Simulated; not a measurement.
CaF2: strain energy, fitted

CaF2, Pnma, a = 5.927 Å, b = 3.562 Å, c = 6.971 Å. This isn't the usual stable structure of the compound. The program: r2SCAN, PAW, 500 eV, Γ-centred 4×6×4 mesh on 12 atoms, Gaussian smearing 0.02 eV; no spin polarisation. Series: uniaxial strain along c, with a, b and atoms relaxed; x is the strain in per cent. y is the free energy over the unstrained cell, V0 = 12.265 Å³/atom.

| x (%) | y (meV/atom) |
| --- | --- |
| -4.0 | 8.11 |
| -2.0 | ? |
| 0.0 | 0.00 |
| 2.0 | 1.82 |
| 4.0 | 7.06 |

Fit y = c2 x² + c3 x³ to the other rows, turn c2 into a modulus, and predict the missing energy.

Least squares on the rows shown. y = 0.4740 x² − 0.008213 x³. In eV per unit strain² c2 is 4.740; this is Young's modulus along the axis (E = ½ Y V0 ε²): 2 × 4.740 × 160.2 / (12.265) = 124 GPa. At x = -2.0 the fit asked for gives 1.96 meV/atom. The run gave 1.98 meV/atom, so the fit is 0.02 meV/atom too low, a small miss on the scale of the series.

Cost: 5 runs of about 7.4 core-minutes in all, on Intel Xeon 6975P-C (Granite Rapids) (shared hosts).